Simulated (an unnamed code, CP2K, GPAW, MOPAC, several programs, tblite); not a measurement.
**What each method gives for Rb₂O (R-3m)**

A 3-atom cell of Rb₂O (R-3m) from a materials database, relaxed with r2SCAN in the unnamed code, was computed with several methods. It is trigonal, R-3m (No. 166); conventional cell a = 4.766 Å, c = 11.715 Å, 25.61 Å³ an atom. Rb has 4 O at 2.92–2.93 Å; O has 8 Rb at 2.92–2.93 Å. Spin-unpolarised throughout; all numbers are computed.

```cif
data_structure
_symmetry_space_group_name_H-M 'R-3m:H'
_symmetry_Int_Tables_number 166
_cell_length_a 4.7660
_cell_length_b 4.7660
_cell_length_c 11.7154
_cell_angle_alpha 90.000
_cell_angle_beta 90.000
_cell_angle_gamma 120.000
_cell_volume 230.46
loop_
_atom_site_label
_atom_site_type_symbol
_atom_site_symmetry_multiplicity
_atom_site_Wyckoff_symbol
_atom_site_fract_x
_atom_site_fract_y
_atom_site_fract_z
_atom_site_occupancy
Rb1 Rb 6 c 0.33333 0.66667 0.91663 1
O1 O 3 a 0.00000 0.00000 0.00000 1
```

Gaps and times are for a single point on this cell; volume and bulk modulus come from each method's own relaxation or energy curve at fixed shape, which is too stiff where a cell has free coordinates or axes. Times are rough, from shared hosts (Arm Neoverse V1), and each method has its own mesh and cell size. A dagger marks a closed or tiny gap in a crystal that DFT finds insulating: a failure of the method or a wrong SCF state. A double dagger marks a value from a curve with shape and coordinates held. PM6 (MOPAC) and GFN1-xTB (tblite) and PM7 (MOPAC): levels, charges or heat of formation failed a check of plausibility, so no values are given. PM6 (MOPAC), PM7 (MOPAC), GFN1-xTB (tblite) treat a cluster of cells at its zone centre, which samples few k points: where these miss a band edge, the gap comes out too large for that reason alone. Gaps from k meshes are read at a limited set of points (mesh, symmetry points, PBE's band edges), so each method's own least gap may be somewhat smaller. xTB and the PM methods were fitted mostly to molecules, and can miss a solid's gap by electronvolts. Minimal bases can be far off for gaps. GLLB-SC's gap includes the derivative discontinuity. d marks a direct gap, i an indirect one (no mark: not told apart), a dash a value that wasn't computed or didn't pass its checks.

| method | kind | gap (eV) | own volume (Å³/atom) | bulk modulus (GPa) | atoms computed | processor time |
| --- | --- | --- | --- | --- | --- | --- |
| PM6 (MOPAC) | semi-empirical | – | – | – | 36 | – |
| light PBE (260 eV and a coarse mesh) | light plane-wave | 1.49 i | – | – | 3 | 1.1 s |
| GFN1-xTB (tblite) | tight binding | – | – | – | 36 | – |
| PBE | semilocal | 1.49 i | – | – | 3 | 3.3 s |
| PM7 (MOPAC) | semi-empirical | – | – | – | 36 | – |
| r2SCAN | semilocal | 1.82 i | 25.61 | 28‡ | 3 | 8.7 s |
| GLLB-SC (GPAW) | model potential | 4.99 | – | – | 3 | – |
| PBE/SZV (CP2K) | small basis | overlap 0.23† | – | – | 3 | – |
| PBE/DZVP (CP2K) | small basis | 1.63 i | 27.36‡ | 23‡ | 3 | – |
| PBE/single zeta (GPAW) | small basis | 0.58 d | – | – | 3 | – |

Against r2SCAN (1.82 eV) and with closed or daggered gaps left aside, the nearest gap at the points sampled is that of PBE/DZVP (CP2K) (-0.19 eV) and the farthest that of GLLB-SC (GPAW) (+3.17 eV). r2SCAN is only a yardstick of convenience: semilocal gaps usually lie below measured ones, which GLLB-SC and hybrids aim to mend.

Runs without a result: GFN2-xTB (tblite) (single point).

Relaxed on its own, the cell leaves this structure with PBE, so no volume is listed.
